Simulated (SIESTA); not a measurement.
Here is a SIESTA 5.4.2 calculation.

TaRu.fdf

```
SystemName                      TaRu
SystemLabel                     TaRu
NumberOfSpecies                 2
NumberOfAtoms                   2
%block ChemicalSpeciesLabel
  1  73 Ta
  2  44 Ru
%endblock ChemicalSpeciesLabel

LatticeConstant                 1.0 Ang
%block LatticeVectors
     1.6541220000    -2.3416130000     0.0000000000
     1.6541220000     2.3416130000     0.0000000000
     0.0000000000     0.0000000000     4.1624230000
%endblock LatticeVectors
AtomicCoordinatesFormat         Fractional
%block AtomicCoordinatesAndAtomicSpecies
     0.5000000000     0.5000000000     0.5000000000  1  Ta
     0.0000000000     0.0000000000     0.0000000000  2  Ru
%endblock AtomicCoordinatesAndAtomicSpecies

%block kgrid.MonkhorstPack
   10   0   0  0.0
    0  10   0  0.0
    0   0   7  0.0
%endblock kgrid.MonkhorstPack
XC.Functional                   GGA
XC.Authors                      PBE
PAO.BasisSize                   DZP
PAO.EnergyShift                 0.003 Ry
Mesh.Cutoff                     800 Ry
OccupationFunction              FD
ElectronicTemperature           0.05 eV
MaxSCFIterations                120
SCF.MustConverge                false
SCF.Mixer.Method                Pulay
SCF.Mixer.Weight                0.25
SCF.Mixer.History               8
SCF.DM.Tolerance                5.0e-05
SCF.H.Tolerance                 1.0e-03 eV
WriteForces                     true
Charge.Mulliken                 end
Charge.Hirshfeld                end
Charge.Voronoi                  end
SaveRho                         true
SaveElectrostaticPotential      true
%block PAO.Basis
  Ta 5
  n=5 0 2
    3.138 0.000
  n=6 0 2
    7.733 0.000
  n=5 1 2
    3.782 0.000
  n=6 1 1
    7.733
  n=5 2 2
    7.181 0.000
  Ru 5
  n=4 0 2
    2.997 0.000
  n=5 0 2
    8.634 0.000
  n=4 1 2
    3.435 0.000
  n=5 1 1
    8.634
  n=4 2 2
    5.937 0.000
%endblock PAO.Basis
```

Potentials or basis: PseudoDojo 0.4 standard (PBE files), DZP (energy shift 0.003 Ry; two zetas on semicore shells).

The run is started by

```bash
$ siesta TaRu.fdf > TaRu.out 2>&1
```

Problem. Estimate the Voronoi charges.

Solution. Ta +0.17; Ru -0.17 e.

Problem. Estimate the Hirshfeld charges.

Solution. Ta +0.06; Ru -0.06 e.

Stress tensor (GPa, compression positive):
```
 2.63  0.00  0.00
 0.00 -1.69  0.00
 0.00  0.00  3.12
```

Caveat: short orbitals over semicore shells can move pressures by several GPa; the basis of atomic orbitals isn't converged, which shifts pressures, moduli and gaps. Spin-orbit coupling is left out, which matters for the levels of Ta.

Time and hardware: a run of the PBE single point behind this (2 atoms in its input) took 97 s on one thread of Arm Neoverse V1. The host was shared with other jobs.
